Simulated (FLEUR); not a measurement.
# ZnNi (P4/mmm) in FLEUR: single point with PBE

Aim: the single point of ZnNi with PBE.

Program: FLEUR MaX-R8.1 (later development tree). These are calculated values, not measurements. Logs are shortened: lines on timing, memory, paths and dates and some standing lists are left out, and cuts for length are marked.

### 1 The structure

The structure is tetragonal, space group P4/mmm (No. 123). Conventional cell: a = 2.754 Å, b = 2.754 Å, c = 3.214 Å, α = 90.00°, β = 90.00°, γ = 90.00°. Zn (site symmetry 4/mmm) is surrounded by 8 Ni at 2.52 Å and 4 Zn at 2.75 Å. Ni (site symmetry 4/mmm) is surrounded by 8 Zn at 2.52 Å and 4 Ni at 2.75 Å.

### 2 Single point, PBE, collinear spin, ferromagnetic start

inp.xml

```xml
<?xml version="1.0" encoding="UTF-8" standalone="no"?>
<fleurInput fleurInputVersion="0.39">
   <comment>
      ZnNi                                                                                                
   </comment>
   <calculationSetup>
      <cutoffs Kmax="4.58" Gmax="14.2" GmaxXC="14.2" numbands="0"/>
      <scfLoop itmax="60" minDistance="0.00001" maxIterBroyd="15" imix="Anderson" alpha="0.05" precondParam="0.0" spinf="2.0" sdNocoIR="T"/>
      <coreElectrons ctail="T" frcor="F" kcrel="0" coretail_lmax="0"/>
      <xcFunctional name="pbe" relativisticCorrections="F"/>
      <magnetism jspins="2"/>
      <soc l_soc="F" theta="0.0" phi="0.0" spav="F"/>
      <expertModes spex="0" secvar="F"/>
      <geometryOptimization l_f="T" forcealpha="1.0" forcemix="BFGS" epsdisp="0.0005" epsforce="0.0002"/>
      <ldaU l_linMix="F" mixParam="0.05" spinf="1.0"/>
   </calculationSetup>
   <cell>
      <bzIntegration valenceElectrons="38.0" mode="hist" fermiSmearingEnergy="0.00183747">
         <kPointListSelection listName="default-1"/>
         <!-- k-points included here -->
         <xi:include xmlns:xi="http://www.w3.org/2001/XInclude" href="kpts.xml"> </xi:include>
      </bzIntegration>
      <!-- symmetry operations included here -->
      <xi:include xmlns:xi="http://www.w3.org/2001/XInclude" href="sym.xml"> </xi:include>
      <bulkLattice scale="1.0">
         <bravaisMatrix>
            <row-1>    5.2046476226038614     0.0000000000000000     0.0000000000000000</row-1>
            <row-2>    0.0000000000000000     5.2046476226038614     0.0000000000000000</row-2>
            <row-3>    0.0000000000000000     0.0000000000000000     6.0735797644643998</row-3>
         </bravaisMatrix>
      </bulkLattice>
   </cell>
   <atomSpecies>
      <species name="Zinc (Zn)" element="Zn" atomicNumber="30">
         <mtSphere radius="2.14" gridPoints="731" logIncrement="0.017"/>
         <atomicCutoffs lmax="9" lnonsphr="9"/>
         <electronConfig flipSpins="F">
            <coreConfig>(1s1/2) (2s1/2) (2p1/2) (2p3/2)</coreConfig>
            <valenceConfig>(3s1/2) (3p1/2) (3p3/2) (4s1/2) (3d3/2) (3d5/2)</valenceConfig>
         </electronConfig>
         <energyParameters s="4" p="4" d="3" f="4"/>
         <lo type="SCLO" l="0" n="3" eDeriv="0"/>
         <lo type="SCLO" l="1" n="3" eDeriv="0"/>
         <lo type="SCLO" l="1" n="3" eDeriv="1"/>
         <lo type="HELO" l="2" n="4" eDeriv="0"/>
         <lo type="HELO" l="2" n="4" eDeriv="1"/>
         <lo type="SCLO" l="3" n="4" eDeriv="2"/>
      </species>
      <species name="Nickel (Ni2.500" element="Ni" atomicNumber="28">
         <mtSphere radius="2.14" gridPoints="731" logIncrement="0.017"/>
         <atomicCutoffs lmax="9" lnonsphr="9"/>
         <electronConfig flipSpins="F">
            <coreConfig>(1s1/2) (2s1/2) (2p1/2) (2p3/2)</coreConfig>
            <valenceConfig>(3s1/2) (3p1/2) (3p3/2) (4s1/2) (3d3/2) (3d5/2)</valenceConfig>
            <stateOccupation state="(3d3/2)" spinUp="2.0" spinDown="1.2"/>
            <stateOccupation state="(3d5/2)" spinUp="3.0" spinDown="1.8"/>
         </electronConfig>
         <energyParameters s="4" p="4" d="3" f="4"/>
         <lo type="SCLO" l="0" n="3" eDeriv="0"/>
         <lo type="SCLO" l="1" n="3" eDeriv="0"/>
         <lo type="SCLO" l="1" n="3" eDeriv="1"/>
         <lo type="SCLO" l="2" n="3" eDeriv="2"/>
         <lo type="SCLO" l="3" n="4" eDeriv="2"/>
      </species>
   </atomSpecies>
   <atomGroups>
      <atomGroup species="Zinc (Zn)">
         <relPos label="                   1">1.000/2.000 1.000/2.000 1.000/2.000</relPos>
         <force calculate="T" relaxXYZ="TTT"/>
      </atomGroup>
      <atomGroup species="Nickel (Ni2.500">
         <relPos label="                   2">.0000000000 .0000000000 .0000000000</relPos>
         <force calculate="T" relaxXYZ="TTT"/>
      </atomGroup>
   </atomGroups>
   <output dos="F" band="F" slice="F">
      <checks vchk="F" cdinf="F"/>
      <bandDOS minEnergy="-.5*Htr" maxEnergy="0.5*Htr" sigma="0.015" storeEVData="T"/>
      <vacuumDOS vacdos="F" integ="F" star="F" nstars="0" locx1="0.0" locy1="0.0" locx2="0.0" locy2="0.0" nstm="0" tworkf="0.0"/>
      <unfoldingBand unfoldBand="F" supercellX="1" supercellY="1" supercellZ="1"/>
      <plotting iplot="0" polar="F">
         <plot TwoD="T" vec1="  1.0  0.0  0.0" vec2="  0.0  1.0  0.0" vec3="  0.0  0.0  1.0" zero="  0.0  0.0  0.0" file="plot"/>
      </plotting>
      <chargeDensitySlicing numkpt="0" minEigenval="0.0" maxEigenval="0.0" nnne="0" pallst="F"/>
      <specialOutput eonly="F"/>
      <moessbauerParams electricFieldGradient="T" isomerShift="T" coreHyperfine="T" valenceHyperfine="T"/>
      <magneticCircularDichroism mcd="F" energyLo="-10.0" energyUp="0.0"/>
   </output>
  <!-- We include the file relax.xml here to enable relaxations (see documentation) -->
  <xi:include xmlns:xi="http://www.w3.org/2001/XInclude" href="relax.xml"> <xi:fallback/> </xi:include>
</fleurInput>
```

crystal.txt

```
ZnNi
&input cartesian=F /
2.7541809127  0.0000000000  0.0000000000
0.0000000000  2.7541809127  0.0000000000
0.0000000000  0.0000000000  3.2140000000
1.8897261246
1.0 1.0 1.0

2
30 0.5000000000  0.5000000000  0.5000000000
28 0.0000000000  0.0000000000  0.0000000000 : 2.500

&kpt div1=10 div2=10 div3=8 gamma=T /
```

Potentials or basis: all-electron, FLAPW.

Started as:

```
> inpgen -f crystal.txt -profile fastHighL
> # inp.xml edited to the form shown
> fleur_MPI
```

What it wrote:

```text
Welcome to FLEUR        (www.flapw.de)
      MaX-Release 8.1          (www.max-centre.eu)

 ========== k-point set info ==========
 Selected k-point list: default-1
 k-point list type: mesh
 10 x 10 x 8
 Number of k points: 105

 ------------Calculation Setup---------------------------
 Number of MPI-tasks      :            1
 Number of PE/node        :            1
 Number of OMP-threads    :            1
 Most efficient MPI parallelization for:
           1           3           5           7          15          21          35         105
 Additional eigenvalue parallelization possible
 Number of basis functions:          360
 Approximate size of matrices (H+S) per k-point:         0.002 GB
 --------------------------------------------------------
 Iteration:     1   Distance:      45.54986536 me/bohr^3
 Iteration:     2   Distance:      40.94171154 me/bohr^3
 Iteration:     3   Distance:      27.98073213 me/bohr^3
 Iteration:     4   Distance:      27.28750969 me/bohr^3
 Iteration:     5   Distance:      13.02999163 me/bohr^3
 Iteration:     6   Distance:       7.73218285 me/bohr^3
 Iteration:     7   Distance:       5.06524727 me/bohr^3
 Iteration:     8   Distance:       5.92494363 me/bohr^3
 Iteration:     9   Distance:       2.79293163 me/bohr^3
 Iteration:    10   Distance:       2.81686625 me/bohr^3
 Iteration:    11   Distance:       2.24257797 me/bohr^3
 Iteration:    12   Distance:       0.75253892 me/bohr^3
 Iteration:    13   Distance:       0.64224310 me/bohr^3
 Iteration:    14   Distance:       0.07148543 me/bohr^3
 Iteration:    15   Distance:       0.08545802 me/bohr^3
 Iteration:    16   Distance:       0.08309665 me/bohr^3
 Iteration:    17   Distance:       0.07462576 me/bohr^3
 Iteration:    18   Distance:       0.04269940 me/bohr^3
 Iteration:    19   Distance:       0.00927733 me/bohr^3
 Iteration:    20   Distance:       0.00233701 me/bohr^3
 Iteration:    21   Distance:       0.00156865 me/bohr^3
 Iteration:    22   Distance:       0.00039550 me/bohr^3
 Iteration:    23   Distance:       0.00020529 me/bohr^3
 Iteration:    24   Distance:       0.00008655 me/bohr^3
 Iteration:    25   Distance:       0.00001337 me/bohr^3
 Iteration:    26   Distance:       0.00000650 me/bohr^3

 ********************************************************************
 Run finished successfully
 Stop message:
   Structural relaxation: Done
 ********************************************************************
```

Run time: 6.1 min. Hardware: 1 thread of Intel Xeon 6975P-C (Granite Rapids), shared host; peak memory 0.09 GiB.

What came out:

```yaml
Free_energy: -90259.3295 eV
Band_gap_on_the_k_mesh: none (metal or under the smearing width)
Net_moment: 0.00 μB per cell
Valence_electrons_inside_the_program's_atomic_spheres: Zn 18.49; Ni 16.70 (radii Zn 2.14, Ni 2.14 bohr)
```

Core levels (eV from the Fermi level):
```csv
atom,levels
1 Zn,"1s1/2 -9520.1, 2s1/2 -1154.8, 2p1/2 -1016.6, 2p3/2 -992.7"
2 Ni,"1s1/2 -8202.3, 2s1/2 -973.3, 2p1/2 -847.9, 2p3/2 -830.4"
```

Caveat: the starting moments collapsed, and a magnetic state may lie lower.
